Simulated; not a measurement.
Relax this structure to zero stress and force, keeping its symmetry:

```xyz
12
Lattice="4.8966 0.0000 -0.0220 0.0000 8.1322 0.0000 -2.4277 0.0000 4.4134" Properties=species:S:1:pos:R:3 pbc="T T T"
Si    1.9795    7.6317    1.4338
Si    0.4894    3.5656    2.9577
Si   -0.4617    0.5207    2.9634
Si    2.9306    4.5868    1.4280
O     3.1975    0.4329    1.9193
O    -0.7286    4.4990    2.4721
O     1.4783    0.0109   -0.0055
O     1.7172    3.6529    1.9240
O     0.0145    2.0431    3.0465
O     0.9906    4.0770    4.3969
O     0.7517    7.7189    2.4674
O     2.4544    6.1092    1.3449
```

Theory: DFT LDA, scalar-relativistic, plane waves, PAW.

Settings: cutoff 420 eV, Γ-centred mesh 6×4×6 on the computed 12-atom cell, Gaussian smearing of 0.02 eV; no spin polarisation.

Task: What does it relax to?

Result: The volume stays the same within 0.01 Å³/atom to 14.61 Å³/atom, and the energy changes by under 0.1 meV/atom. Final structure:
```
CELL_PARAMETERS angstrom
4.89659 0.00000 -0.02199
0.00000 8.13217 0.00000
-2.42766 0.00000 4.41343
ATOMIC_POSITIONS crystal
Si 0.56673 0.93846 0.32769
Si 0.43327 0.43846 0.67231
Si 0.23921 0.06404 0.67265
Si 0.76079 0.56404 0.32735
O 0.87077 0.05323 0.43922
O 0.12923 0.55323 0.56078
O 0.30204 0.00134 0.00026
O 0.56823 0.44919 0.43878
O 0.34605 0.25124 0.69201
O 0.69796 0.50134 0.99974
O 0.43177 0.94919 0.56122
O 0.65395 0.75124 0.30799
```

This form isn't the usual stable structure of the compound.

Timing: a run of the LDA cell relaxation behind this (12 atoms in its input) needed 41 s on 2 threads of AMD EPYC 7R43 (Zen 3), with a peak memory of 0.67 GiB. The command was `dft run input.yaml --threads 2 --pin off --max-ram 5120MiB --backend cpu --events-out ev --progress --plain --runs-dir out`. The host was shared with other jobs. The program was a development build.
